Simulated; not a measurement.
**Band table of SrHg**

```
Sr Hg
1.0
     3.87426    0.00000    0.00000
     0.00000    3.87426    0.00000
     0.00000    0.00000    3.87426
Sr Hg
1 1
Cartesian
  1.9371 1.9371 1.9371
  0.0000 0.0000 0.0000
```

Atom numbers follow the list: Sr1, Hg2.

The cell is COD entry 1523313, as deposited and not checked against the literature; nothing was relaxed. The listed cell was then made from it by scaling, straining or moving an atom.

No spin–orbit coupling, which matters for the heavy atoms here.

Method: DFT, PBEsol, all-electron LAPW, scalar-relativistic.

Settings: a Γ-centred 8×8×8 k mesh, Fermi–Dirac smearing of 0.08 eV, basis error target 1 meV/atom, no spin polarisation.

Path points, in fractions of the reciprocal vectors: Γ (0.000, 0.000, 0.000), X (0.000, 0.500, 0.000), M (0.500, 0.500, 0.000), R (0.500, 0.500, 0.500). Levels in eV from the Fermi level; bands 21 to 34, counted from the lowest band of the run. The gap is zero.

```
# k(1/Å) point b21 b22 b23 b24 b25 b26 b27 b28 b29 b30 b31 b32 b33 b34
0.000 Γ -17.49 -17.49 -17.49 -7.49 -7.49 -7.09 -7.09 -7.09 -7.07 1.61 1.61 4.31 4.31 4.31
0.162 - -17.53 -17.49 -17.49 -7.48 -7.46 -7.10 -7.10 -7.09 -6.94 1.41 1.61 3.89 3.90 3.90
0.324 - -17.62 -17.49 -17.49 -7.46 -7.37 -7.12 -7.12 -7.08 -6.55 0.54 1.61 3.25 3.25 3.85
0.487 - -17.72 -17.48 -17.48 -7.44 -7.27 -7.14 -7.14 -7.07 -5.94 -0.76 1.61 2.71 2.71 4.58
0.649 - -17.80 -17.47 -17.47 -7.42 -7.19 -7.15 -7.15 -7.06 -5.19 -2.00 1.62 2.36 2.36 5.54
0.811 X -17.84 -17.47 -17.47 -7.41 -7.16 -7.16 -7.16 -7.06 -4.72 -2.64 1.62 2.24 2.24 5.53
0.973 - -17.83 -17.50 -17.47 -7.39 -7.20 -7.17 -7.14 -7.08 -4.70 -2.46 1.73 2.03 2.38 5.38
1.135 - -17.81 -17.58 -17.46 -7.36 -7.28 -7.19 -7.13 -7.07 -4.65 -1.97 1.48 2.00 2.76 5.04
1.297 - -17.79 -17.66 -17.45 -7.38 -7.36 -7.22 -7.19 -6.95 -4.54 -1.25 0.80 2.17 3.35 4.71
1.460 - -17.77 -17.74 -17.44 -7.45 -7.37 -7.25 -7.24 -6.86 -4.39 -0.45 0.23 1.93 4.02 4.48
1.622 M -17.76 -17.76 -17.44 -7.48 -7.37 -7.26 -7.26 -6.82 -4.32 0.01 0.01 1.62 4.40 4.40
1.851 - -17.75 -17.74 -17.44 -7.43 -7.36 -7.24 -7.22 -6.89 -4.51 -0.45 0.14 2.14 3.83 4.48
2.080 - -17.70 -17.67 -17.46 -7.37 -7.31 -7.20 -7.14 -7.07 -5.17 -0.42 0.50 2.42 3.21 4.73
2.310 - -17.61 -17.59 -17.48 -7.41 -7.27 -7.19 -7.15 -7.09 -6.08 0.53 0.97 2.37 3.15 5.06
2.539 - -17.53 -17.52 -17.49 -7.46 -7.43 -7.12 -7.11 -7.09 -6.81 1.41 1.47 2.99 3.69 4.55
2.769 Γ -17.49 -17.49 -17.49 -7.49 -7.49 -7.09 -7.09 -7.09 -7.07 1.61 1.61 4.31 4.31 4.31
3.049 - -17.53 -17.52 -17.52 -7.43 -7.43 -7.12 -7.12 -7.11 -6.68 1.42 1.42 2.46 3.97 3.97
3.330 - -17.60 -17.58 -17.58 -7.26 -7.26 -7.20 -7.17 -7.17 -5.72 0.99 0.99 1.22 3.37 3.37
3.611 - -17.67 -17.65 -17.65 -7.32 -7.23 -7.23 -7.06 -7.06 -4.63 0.15 0.15 1.34 3.61 3.61
3.892 - -17.71 -17.71 -17.71 -7.32 -7.26 -7.26 -6.89 -6.89 -3.49 -0.71 -0.71 0.54 4.50 4.67
4.173 R -17.73 -17.73 -17.73 -7.27 -7.27 -7.27 -6.81 -6.81 -2.39 -1.05 -1.05 -1.05 5.65 5.65
4.402 - -17.74 -17.71 -17.71 -7.31 -7.27 -7.27 -6.89 -6.84 -3.23 -0.91 -0.79 0.22 4.58 4.72
4.632 - -17.76 -17.65 -17.64 -7.36 -7.24 -7.24 -7.06 -6.92 -4.06 -0.87 -0.07 2.15 3.51 3.70
4.861 - -17.79 -17.56 -17.56 -7.33 -7.24 -7.21 -7.18 -7.03 -4.52 -1.50 0.90 2.51 2.95 4.17
5.090 - -17.82 -17.50 -17.50 -7.36 -7.23 -7.18 -7.13 -7.10 -4.69 -2.30 1.83 1.85 2.49 5.16
5.320 X -17.84 -17.47 -17.47 -7.41 -7.16 -7.16 -7.16 -7.06 -4.72 -2.64 1.62 2.24 2.24 5.53
6.467 R -17.73 -17.73 -17.73 -7.27 -7.27 -7.27 -6.81 -6.81 -2.39 -1.05 -1.05 -1.05 5.65 5.65
6.629 - -17.74 -17.74 -17.71 -7.29 -7.27 -7.27 -6.86 -6.81 -2.92 -0.97 -0.97 -0.26 4.69 5.51
6.791 - -17.74 -17.74 -17.63 -7.34 -7.27 -7.27 -7.00 -6.82 -3.56 -0.73 -0.73 1.17 3.44 5.18
6.953 - -17.75 -17.75 -17.54 -7.40 -7.26 -7.26 -7.18 -6.82 -4.01 -0.40 -0.40 2.45 2.84 4.80
7.115 - -17.76 -17.76 -17.47 -7.46 -7.32 -7.26 -7.26 -6.82 -4.25 -0.11 -0.11 1.83 4.51 4.51
7.277 M -17.76 -17.76 -17.44 -7.48 -7.37 -7.26 -7.26 -6.82 -4.32 0.01 0.01 1.62 4.40 4.40
```

Run time: the run behind this (2 atoms in its input) needed 15 s on one thread of Arm Neoverse V2, with a peak memory of 0.31 GiB. Command: `dft run input.yaml --threads 1 --pin off --max-ram 3072MiB --backend cpu --events-out ev --progress --plain --runs-dir out`. The host was shared, so the time is rough. The program was a development build.
